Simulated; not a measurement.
# ZrGeSe (P4/nmm) in the unnamed code: convergence with wavefunction cutoff

Aim: find how far wavefunction cutoff must go before the results for ZrGeSe settle, at LDA. This setting moves, with any that are tied to it; all else stays.

Program: the unnamed code. These are calculated values, not measurements. Logs are shortened: lines on timing, memory, paths and dates and some standing lists are left out, and cuts for length are marked.

### 1 The structure

The structure is tetragonal, space group P4/nmm (No. 129). Conventional cell: a = 3.690 Å, b = 3.690 Å, c = 8.240 Å, α = 90.00°, β = 90.00°, γ = 90.00°. Zr (site symmetry 4mm) has 5 Se at 2.77 to 2.88 Å and 4 Ge at 2.88 Å as nearest neighbours. Se (site symmetry 4mm) is surrounded by 5 Zr at 2.77 to 2.88 Å. Ge (site symmetry -4m2) is surrounded by 4 Ge at 2.61 Å and 4 Zr at 2.88 Å.

### 2 With wavefunction cutoff 400 eV

The input, input.yaml:

```yaml
crystal:
  lattice:
    - [3.69, 0.0, 0.0]
    - [0.0, 3.69, 0.0]
    - [0.0, 0.0, 8.24]
  atoms:
    - { symbol: Zr, position: [0.5, 0.0, 0.732] }
    - { symbol: Zr, position: [0.0, 0.5, 0.268] }
    - { symbol: Se, position: [0.5, 0.0, 0.382] }
    - { symbol: Se, position: [0.0, 0.5, 0.618] }
    - { symbol: Ge, position: [0.5, 0.5, 0.0] }
    - { symbol: Ge, position: [0.0, 0.0, 0.0] }
hamiltonian:
  xc: lda
  pseudopotentials: { kind: paw, source: jth, xc_functional: pbe }
kpoints:
  mp_grid: { grid: [6, 6, 3] }
scf:
  occupations: { method: cold, width: 0.1 }
output:
  forces: true
  stress: true
  eigenvalues: true
basis:
  ecutwfc: "400 eV"
```

Potentials or basis: JTH PAW.

On the command line:

```console
$ dft run input.yaml --threads 2 --pin off --max-ram 5632MiB --backend cpu --events-out ev --progress --plain --runs-dir out
```

The log of the run:

```text
Warning: basis.ecutwfc = 400 eV is below the records' recommended 1080 eV, and the density's cutoff is lower with it unless basis.ecutrho_ratio is high enough to keep the records' density cutoff: compare with a run at a higher cutoff
Warning: the checks of this Zr dataset prove no rule for summing its radial tables, as where they were carried onto another mesh than they were made on, and Gregory's rule is taken, under which a leading mesh point left out moves its sums only by what lay on the interval it spanned. That does not make them correct, and they differ from Quantum ESPRESSO's on this file; a re-export a fraction of a mesh step off can move them. hamiltonian.pseudopotentials.radial_quadrature: simpson_from_first_knot sums it by `pw.x`'s rule; on a PAW file no value gives `pw.x`'s numbers. What more to know: hamiltonian.pseudopotentials.radial_quadrature, in the input reference
Warning: the checks of this Se dataset prove no rule for summing its radial tables, as where they were carried onto another mesh than they were made on, and Gregory's rule is taken, under which a leading mesh point left out moves its sums only by what lay on the interval it spanned. That does not make them correct, and they differ from Quantum ESPRESSO's on this file; a re-export a fraction of a mesh step off can move them. hamiltonian.pseudopotentials.radial_quadrature: simpson_from_first_knot sums it by `pw.x`'s rule; on a PAW file no value gives `pw.x`'s numbers. What more to know: hamiltonian.pseudopotentials.radial_quadrature, in the input reference
Warning: the checks of this Ge dataset prove no rule for summing its radial tables, as where they were carried onto another mesh than they were made on, and Gregory's rule is taken, under which a leading mesh point left out moves its sums only by what lay on the interval it spanned. That does not make them correct, and they differ from Quantum ESPRESSO's on this file; a re-export a fraction of a mesh step off can move them. hamiltonian.pseudopotentials.radial_quadrature: simpson_from_first_knot sums it by `pw.x`'s rule; on a PAW file no value gives `pw.x`'s numbers. What more to know: hamiltonian.pseudopotentials.radial_quadrature, in the input reference
Warning: RAYON_NUM_THREADS=2 ignored (pool sized by the plan → 2); use --threads N
Engine: dft, aarch64-unknown-linux-gnu
Pseudopotentials: kind: paw
Pseudopotential: Zr, paw, valence charge 12, recommended cutoff 990 eV (normal), Zr.paw
Pseudopotential: Se, paw, valence charge 6, recommended cutoff 270 eV (normal), Se.paw
Pseudopotential: Ge, paw, valence charge 14, recommended cutoff 1080 eV (normal), Ge.paw
Functional definition: SPW92
  exchange = slater_x
  correlation = pw_c
Crystal: 6 atoms, lattice volume = 112.197 Å³
Basis set: ecut = 400 eV, 2019 PW (Γ)
Bands: 39, of which v1, the nominal top of the filled ones, is band 32 counted from 1 (31 counted from 0)
Symmetry: 16 space group operations
Space group: P4/nmm (ITA 129), of the structure as read, at distance tolerance 4.8e-5 Å
k-points: 20 of 108
Non-local potential: Zr, projectors of the file, l = 0: 2, l = 1: 2, l = 2: 2
Non-local potential: Se, projectors of the file, l = 0: 2, l = 1: 2
Non-local potential: Ge, projectors of the file, l = 0: 2, l = 1: 2, l = 2: 2
PAW form: soft (Blöchl's): semilocal exchange-correlation on the pseudo side does not see the compensation charge
PAW frozen core: Zr, regenerated for the run's functional, and the local potential with it (the file was generated under x = pbe(κ = 0.804, μ = 0.2195149727645171), c = pbe(β = 0.06672455060314922))
PAW frozen core: Ge, regenerated for the run's functional, and the local potential with it (the file was generated under x = pbe(κ = 0.804, μ = 0.2195149727645171), c = pbe(β = 0.06672455060314922))
PAW one-centre angular grid: Zr, 590 points (default); XC on 64 Gauss nodes
PAW one-centre angular grid: Se, 110 points (default); XC on 64 Gauss nodes
PAW one-centre angular grid: Ge, 590 points (default); XC on 64 Gauss nodes
Initial density: superposition of atomic densities (chi_scale 0.1, normalization cell, long waves kept (reshape's long-wave potential 0.16 eV rms))
Initial wavefunctions: pseudopotential atomic-orbital guess
Functional: x = slater, c = lda
[... 16 lines left out ...]
Free energy (F): -21562.490409 eV
Harris-Foulkes:  -21562.490409 eV  (|F-HF|=2.74e-8)
Internal energy: -21562.490271 eV  (E = F + TS)
E sigma→0 (E₀):  -21562.490363 eV
Entropy (-TS):   -0.000138 eV (-0.023 meV/atom)
Fermi energy:    13.732090 eV
--- Per-component energies (eV) ---
  E_band       = -300.527826
  E_kinetic    = 1210.052177
  E_local      = -6354.803537  (includes V_loc(G=0)·N_el)
  E_nonlocal   = 260.214626
  E_hartree    = 2058.532872
  E_xc         = -837.667897
  E_vxc        = -780.987022  (∫ρ·V_xc dr)
  E_paw        = -12837.647686  (= ΣΔE_a)
  E_vpaw       = 1247.939674  (= ΣTr[D̂ρ^β])
  E_aug_tail   = -0.000387  (compensation charges beyond the density's cutoff)
  E_ewald      = -5065.747464
  E_core_change = 4.577024  (= ΣΔE_core)
  E_smearing   = -0.000138  (= −TS)
  E_closure    = 0.000000  (closes the sum)
  Σ components = -21562.490409   (vs F -21562.490409, Δ=0.00e0)
--- Forces (eV/Å), atoms counted from 1 ---
  atom   1  Zr     0.00000000     0.00000000     0.47400828
  atom   2  Zr    -0.00000000     0.00000000    -0.47400828
  atom   3  Se    -0.00000000     0.00000000    -0.11479814
  atom   4  Se     0.00000000     0.00000000     0.11479814
  atom   5  Ge     0.00000000     0.00000000     0.00000000
  atom   6  Ge    -0.00000000     0.00000000    -0.00000000
  max |Σ_I F_I| component: 4.16e-17 eV/Å
--- Stress (GPa, compression-positive) ---
       -2.304639       0.000000       0.000000
        0.000000      -2.304639      -0.000000
        0.000000      -0.000000      -3.518005
  P = ⅓ Tr σ = -2.7091 GPa (-27.091 kbar)
--- Band table (eV; the first three rows and the last of 20) ---
  k-point 0: bands = ["-35.7719", "-35.7708", "-13.9146", "-13.8715", "-13.8214", "-13.8214", "-13.8198", "-13.8198", "-11.0281", "-10.9105", "-10.7948", "-10.7669", "-10.7669", "-10.6953", "-10.6718", "-10.6718", "-10.6262", "-10.5916", "-1.4004", "0.1724", "1.6424", "8.1837", "8.6909", "9.7808", "9.9340", "9.9340", "11.2171", "11.2171", "11.5782", "12.0812", "12.0812", "12.9423", "13.3051", "14.0792", "14.8222", "14.9830", "15.0516", "15.0516"]
  k-point 1: bands = ["-35.7719", "-35.7709", "-13.9081", "-13.8784", "-13.8231", "-13.8231", "-13.8182", "-13.8182", "-11.0275", "-10.9112", "-10.7945", "-10.7678", "-10.7678", "-10.6946", "-10.6720", "-10.6720", "-10.6258", "-10.5919", "-1.3540", "0.0660", "1.7021", "7.6627", "9.8207", "9.8752", "9.9633", "9.9633", "11.1231", "11.1231", "11.3811", "11.7427", "12.1253", "12.1253", "13.6402", "14.4197", "14.8403", "14.9632", "15.2727", "15.2727"]
  k-point 2: bands = ["-35.7697", "-35.7686", "-13.9086", "-13.8695", "-13.8655", "-13.8624", "-13.8165", "-13.8152", "-11.0008", "-10.8951", "-10.7804", "-10.7614", "-10.7608", "-10.7070", "-10.6787", "-10.6786", "-10.6356", "-10.6237", "-1.1827", "0.2541", "1.8968", "8.0021", "8.1485", "8.4114", "9.9350", "10.1498", "10.5528", "11.3955", "11.4818", "12.0056", "12.3767", "12.9446", "14.1361", "14.4728", "14.5205", "14.7446", "15.1269", "16.1370"]
  k-point 19: bands = ["-35.7538", "-35.7538", "-13.9593", "-13.9593", "-13.9533", "-13.9533", "-13.8551", "-13.8551", "-10.8985", "-10.8985", "-10.7842", "-10.7842", "-10.7771", "-10.7771", "-10.6635", "-10.6635", "-10.6242", "-10.6242", "0.0865", "0.0865", "5.6525", "5.6525", "7.5373", "7.5373", "7.8470", "7.8470", "10.1223", "10.1223", "10.2272", "10.2272", "11.5801", "11.5801", "15.4445", "15.4445", "16.4520", "16.4520", "16.5033", "16.5033"]
```

Run time: 2.4 s. Hardware: 2 threads of Arm Neoverse V2, shared host; peak memory 0.36 GiB.

Results:

* Free energy: -21562.4904 eV
* Pressure: -2.7 GPa
* Largest force: 0.474 eV/Å
* Band gap on the k mesh: none (metal or under the smearing width)

### 3 With wavefunction cutoff 500 eV

input.yaml, as its differences from that of step 2:

```diff
@@ -24,2 +24,2 @@
 basis:
-  ecutwfc: "400 eV"
+  ecutwfc: "500 eV"
```

Potentials or basis: JTH PAW.

On the command line:

```console
$ dft run input.yaml --threads 2 --pin off --max-ram 5632MiB --backend cpu --events-out ev --progress --plain --runs-dir out
```

It took 3.5 s on 2 threads of Arm Neoverse V2, shared host; peak memory 0.4 GiB.

Results:

```
Free energy            : -21562.5730 eV
Pressure               : -2.8 GPa
Largest force          : 0.480 eV/Å
Band gap on the k mesh : none (metal or under the smearing width)
```

### 4 With wavefunction cutoff 600 eV

input.yaml, as its differences from that of step 3:

```diff
@@ -24,2 +24,2 @@
 basis:
-  ecutwfc: "500 eV"
+  ecutwfc: "600 eV"
```

On the command line:

```console
$ dft run input.yaml --threads 2 --pin off --max-ram 5632MiB --backend cpu --events-out ev --progress --plain --runs-dir out
```

Wall time 4.1 s (2 threads of Arm Neoverse V2, shared host); peak memory 0.45 GiB.

Results:

```yaml
Free_energy: -21562.6485 eV
Pressure: -2.8 GPa
Largest_force: 0.481 eV/Å
Band_gap_on_the_k_mesh: none (metal or under the smearing width)
```

### 5 With wavefunction cutoff 700 eV

input.yaml, as its differences from that of step 4:

```diff
@@ -24,2 +24,2 @@
 basis:
-  ecutwfc: "600 eV"
+  ecutwfc: "700 eV"
```

On the command line:

```console
$ dft run input.yaml --threads 2 --pin off --max-ram 5632MiB --backend cpu --events-out ev --progress --plain --runs-dir out
```

Run time: 4.3 s. Hardware: 2 threads of Arm Neoverse V2, shared host; peak memory 0.5 GiB.

Results:

- Free energy: -21562.6790 eV
- Pressure: -2.8 GPa
- Largest force: 0.480 eV/Å
- Band gap on the k mesh: none (metal or under the smearing width)

### 6 With wavefunction cutoff 850 eV

input.yaml, as its differences from that of step 5:

```diff
@@ -24,2 +24,2 @@
 basis:
-  ecutwfc: "700 eV"
+  ecutwfc: "850 eV"
```

Potentials or basis: JTH PAW.

On the command line:

```console
$ dft run input.yaml --threads 2 --pin off --max-ram 5632MiB --backend cpu --events-out ev --progress --plain --runs-dir out
```

Wall time 5.8 s (2 threads of Arm Neoverse V2, shared host); peak memory 0.59 GiB.

Results (log left out):

| Quantity | Value |
| --- | --- |
| Free energy | -21562.6830 eV |
| Pressure | -2.8 GPa |
| Largest force | 0.481 eV/Å |
| Band gap on the k mesh | none (metal or under the smearing width) |

### 7 With wavefunction cutoff 1000 eV

input.yaml, as its differences from that of step 6:

```diff
@@ -24,2 +24,2 @@
 basis:
-  ecutwfc: "850 eV"
+  ecutwfc: "1000 eV"
```

On the command line:

```console
$ dft run input.yaml --threads 2 --pin off --max-ram 5632MiB --backend cpu --events-out ev --progress --plain --runs-dir out
```

It took 7.8 s on 2 threads of Arm Neoverse V2, shared host; peak memory 0.69 GiB.

It converged, with:

```yaml
Free_energy: -21562.6905 eV
Pressure: -2.8 GPa
Largest_force: 0.480 eV/Å
Band_gap_on_the_k_mesh: none (metal or under the smearing width)
```

### 8 With wavefunction cutoff 1200 eV

input.yaml, as its differences from that of step 7:

```diff
@@ -24,2 +24,2 @@
 basis:
-  ecutwfc: "1000 eV"
+  ecutwfc: "1200 eV"
```

On the command line:

```console
$ dft run input.yaml --threads 2 --pin off --max-ram 5632MiB --backend cpu --events-out ev --progress --plain --runs-dir out
```

It took 10 s on 2 threads of Arm Neoverse V2, shared host; peak memory 0.82 GiB.

Results (log left out):

```
Free energy            : -21562.6923 eV
Pressure               : -2.8 GPa
Largest force          : 0.480 eV/Å
Band gap on the k mesh : none (metal or under the smearing width)
```

### 9 With wavefunction cutoff 1400 eV

input.yaml, as its differences from that of step 8:

```diff
@@ -24,2 +24,2 @@
 basis:
-  ecutwfc: "1200 eV"
+  ecutwfc: "1400 eV"
```

Potentials or basis: JTH PAW.

On the command line:

```console
$ dft run input.yaml --threads 2 --pin off --max-ram 5632MiB --backend cpu --events-out ev --progress --plain --runs-dir out
```

Wall time 13 s (2 threads of Arm Neoverse V2, shared host); peak memory 0.99 GiB.

Results (log left out):

- Free energy: -21562.6937 eV
- Pressure: -2.8 GPa
- Largest force: 0.480 eV/Å
- Band gap on the k mesh: none (metal or under the smearing width)

### 10 With wavefunction cutoff 1700 eV

input.yaml, as its differences from that of step 9:

```diff
@@ -24,2 +24,2 @@
 basis:
-  ecutwfc: "1400 eV"
+  ecutwfc: "1700 eV"
```

On the command line:

```console
$ dft run input.yaml --threads 2 --pin off --max-ram 5632MiB --backend cpu --events-out ev --progress --plain --runs-dir out
```

Wall time 17 s (2 threads of Arm Neoverse V2, shared host); peak memory 1.2 GiB.

The run converged. Its results:

- Free energy: -21562.6943 eV
- Pressure: -2.8 GPa
- Largest force: 0.480 eV/Å
- Band gap on the k mesh: none (metal or under the smearing width)

### 11 The series at a glance

| wavefunction cutoff | energy less the tightest run, at zero smearing (meV/atom) | pressure (GPa) | largest force (eV/Å) | SCF cycles | CPU time (s) | peak memory (GiB) |
| --- | --- | --- | --- | --- | --- | --- |
| 400 eV | 33.98 | -2.71 | 0.474 | 9 | 4.6 | 0.36 |
| 500 eV | 20.22 | -2.77 | 0.480 | 9 | 6.7 | 0.4 |
| 600 eV | 7.64 | -2.79 | 0.481 | 9 | 8 | 0.45 |
| 700 eV | 2.56 | -2.79 | 0.480 | 9 | 8.3 | 0.5 |
| 850 eV | 1.89 | -2.79 | 0.481 | 9 | 11 | 0.59 |
| 1000 eV | 0.64 | -2.79 | 0.480 | 9 | 15 | 0.69 |
| 1200 eV | 0.34 | -2.79 | 0.480 | 9 | 21 | 0.82 |
| 1400 eV | 0.10 | -2.79 | 0.480 | 9 | 26 | 0.99 |
| 1700 eV | 0.00 | -2.79 | 0.480 | 9 | 34 | 1.2 |

Against the tightest run, the energy stays within 1 meV/atom from 1000 eV on; the pressure stays within 0.1 GPa from 400 eV on; the largest force stays within 0.005 eV/Å from 500 eV on. The tightest run that finished is the yardstick and may itself not be fully converged.
